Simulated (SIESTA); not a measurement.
Runs of SIESTA 5.4.2 on SiNi3. The structure is cubic, space group Pm-3m (No. 221). Conventional cell: a = 3.542 Å, b = 3.542 Å, c = 3.542 Å, α = 90.00°, β = 90.00°, γ = 90.00°. Ni (site symmetry 4/mmm) has 8 Ni at 2.50 Å and 4 Si at 2.50 Å as nearest neighbours. Si (site symmetry m-3m) has 12 Ni at 2.50 Å as nearest neighbours. 

```csv
potentials or basis,gap on the mesh (eV),pressure (GPa),moment (μB)
"PseudoDojo 0.4 standard (PBE files), SZP (energy shift 0.003 Ry)",none,-1.2,0.00
"PseudoDojo 0.4 standard (PBE files), TZDP (energy shift 0.003 Ry; two zetas on semicore shells)",none,-6.4,0.00
"PseudoDojo 0.4 standard (PBE files), DZ (energy shift 0.003 Ry; two zetas on semicore shells)",none,5.4,0.00
"PseudoDojo 0.4 standard (PBE files), SZ (energy shift 0.003 Ry)",none,28.6,0.00
"PseudoDojo 0.4 standard (PBE files), DZP (energy shift 0.003 Ry; two zetas on semicore shells)",none,(a),0.00
```

Alike in all rows: task band structure; level PBE; spin collinear, ferromagnetic start; cell as given; k mesh 4 × 4 × 4; smearing fermi-dirac 0.05 eV; grid cutoff 800 Ry; energy shift 0.003 Ry; the mesh is coarse, so values aren't converged.

Question: Estimate the missing entries.

Answer: (a) -5.5.

Caveats: all runs use coarse meshes; short orbitals over semicore shells can move pressures by several GPa; the basis of atomic orbitals isn't converged, which shifts pressures, moduli and gaps; the basis has no polarisation orbitals (some runs); the pressure on the cell as given is tens of GPa (some runs).

A gap of «none» marks a metal or a gap under the smearing width.

Timing: 5 timed runs behind this (PBE band structure; inputs of 4 atoms) needed 40 s to 6.5 min of wall time each (median 2.2 min), on one thread of Intel Xeon 6975P-C (Granite Rapids). Launch command of the longest: `siesta < SiNi3.fdf > SiNi3.out 2>&1`. The hosts were shared, so the times are rough.
